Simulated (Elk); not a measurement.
## Moving the functional in BAs

```
CELL_PARAMETERS angstrom
0.00000 2.38850 2.38850
2.38850 0.00000 2.38850
2.38850 2.38850 0.00000
ATOMIC_POSITIONS crystal
As 0.75000 0.75000 0.75000
B 0.00000 0.00000 0.00000
```

Kept alike: task band structure; k mesh 10 × 10 × 10; occupations fermi-dirac, width 0.05 eV; no spin polarisation. Program: Elk, all-electron APW+lo. The mesh is that of the run's cell of 2 atoms. No spin-orbit coupling.

| functional | band gap (eV) |
| --- | --- |
| LDA | 1.131 |
| PBEsol | 1.087 |
| TB-mBJ | 1.745 |

Spin-orbit coupling, left out here, moves the band edges of heavy atoms and can close or invert small gaps. Gaps are the smaller of the mesh's and the band path's.

The band gap runs from 1.087 (PBEsol) to 1.745 eV (TB-mBJ). Measured: 2.02 eV at 300 K (arxiv:1911.04914); nearest TB-mBJ, 0.275 eV off. Semilocal gaps fall short of quasiparticle gaps.

With the lattice held fixed, the spread in the gap reflects the potential alone and not differences in equilibrium volume. LDA and PBEsol nearly coincide, so gradient corrections barely alter the separation of the band edges. TB-mBJ opens the gap to 1.745 eV, probably because its dependence on the kinetic-energy density raises the conduction states relative to the bonding valence states.

That BAs is a semiconductor with a moderate gap fits its bonding: boron and arsenic are close in electronegativity, so the gap comes mainly from covalent bonding–antibonding splitting, with little ionic contribution. The valence top is mostly p-like bonding character shared by both atoms.

The remaining distance from experiment is probably understated. The measured value includes zero-point and thermal electron–phonon renormalisation, which normally narrows the gap in such tetrahedral semiconductors and is absent from a static lattice. BAs is known to have an indirect gap, but the gap values alone don't show where the band edges lie or how each functional shifts the direct transitions.

Wall times with 2 atoms in the input: PBEsol band structure, 31 s; LDA band structure, 33 s; TB-mBJ band structure, 93 s. They ran on 2 threads of Arm Neoverse V2. Launch command: `OMP_NUM_THREADS=2 elk`. The times give a sense of scale, and aren't a controlled comparison. The hosts were shared with other jobs.
